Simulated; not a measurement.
**How much do the gradients of SiP2O7 depend on the method?**

Cell: a COD entry, its atoms then relaxed with PBE in this cell.

Space group P6_3/m (No. 176); a = 4.7158, c = 11.9170 Å, γ = 120.00°.

```
site  Wyckoff  site symmetry       x       y       z
  Si       2b           -3..  0.0000  0.0000  0.0000
   P       4f            3..  0.6667  0.3333  0.3808
  O7      12i              1  0.9450  0.2735  0.0868
 O13       2d           -6..  0.6667  0.3333  0.2500
```

One atom of each set is listed.

First run. The numbers come from a DFT calculation (PBE, plane waves and PAW, scalar-relativistic, 420 eV cutoff, Γ-centred 6×6×2 k-points, Fermi–Dirac smearing 0.02 eV).

```csv
site,V_zz (10²¹ V/m²),η
Si,0.23,0.00
P,4.11,0.00
O7,12.11,0.30
O13,15.91,0.00
```

Second run. The same atoms and settings, except that the functional is PBEsol.

**Question.** Given the first result, estimate the second.

**Answer.** 

```json
{"site": "Si", "V_zz": "0.22", "η": "0.00", "change of V_zz": "-0.01"}
{"site": "P", "V_zz": "4.09", "η": "0.00", "change of V_zz": "-0.02"}
{"site": "O7", "V_zz": "11.87", "η": "0.30", "change of V_zz": "-0.24"}
{"site": "O13", "V_zz": "15.67", "η": "0.00", "change of V_zz": "-0.24"}
```

The largest change of V_zz is on O13, from 15.91 to 15.67. In per cent, |V_zz| changes by -1 on P, -2 on O (all sites that start above 0.5).

The database positions were far from equilibrium, so the relaxed structure may not be the compound's real one.
For the first run: At this cell the PBE pressure is 5 GPa (principal stresses up to 8 GPa in size), so with PBE the cell would grow if it were relaxed.

Of two timed runs behind this (inputs of 20 atoms), the shorter took 11 s of wall time and the longer 50 s, on 4 threads of Intel Xeon Platinum 8259CL (Skylake/Cascade Lake). Launch command: `dft run input.yaml --threads 4 --pin off --max-ram 8192MiB --backend cpu --events-out ev --progress --plain --runs-dir out`. The hosts were shared, and the program was a development build.
